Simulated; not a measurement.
Here is a calculation.

input.yaml

```yaml
crystal:
  lattice:
    - [0.0, 2.77575, 2.77575]
    - [2.77575, 0.0, 2.77575]
    - [2.77575, 2.77575, 0.0]
  atoms:
    - { symbol: Yb, position: [0.5, 0.5, 0.5] }
    - { symbol: P, position: [0.0, 0.0, 0.0] }
hamiltonian:
  xc: pbesol
  pseudopotentials: { kind: paw }
magnetization:
  spin_polarized: true
  initial_magnetization: 0.0
  spin_locking: { lock_magnetization: hard }
kpoints:
  mp_grid: { grid: [7, 7, 7] }
scf:
  occupations: { method: fermi_dirac, width: 0.05 }
  lower_state_search: "off"
output:
  forces: true
  stress: true
  eigenvalues: true
```

Potentials or basis: built-in PAW.

Command:

```sh
$ dft run input.yaml --threads 2 --pin off --max-ram 5632MiB --backend cpu --events-out ev --progress --plain --runs-dir out
```

Problem. Estimate the pressure.

Solution. -1.3 GPa.

Caveat: spin-orbit coupling is left out, which moves the levels of the heavy elements; the total moment is fixed, so each spin has its own Fermi level; without U or exact exchange the f levels are misplaced, which can close gaps and shift moments and volumes; the PAW data sets come from PBE, with cores solved anew for the run's functional, which leaves a small shift of forces and pressure; the thresholds are loose for stress. The state reached can hang on the start; a lower one may exist.

Cost: the PBEsol single point behind this (2 atoms in its input) took 1.3 s on 2 threads of Arm Neoverse V1, with a peak memory of 0.3 GiB. The host was shared, so the time is rough. The program was a development build.
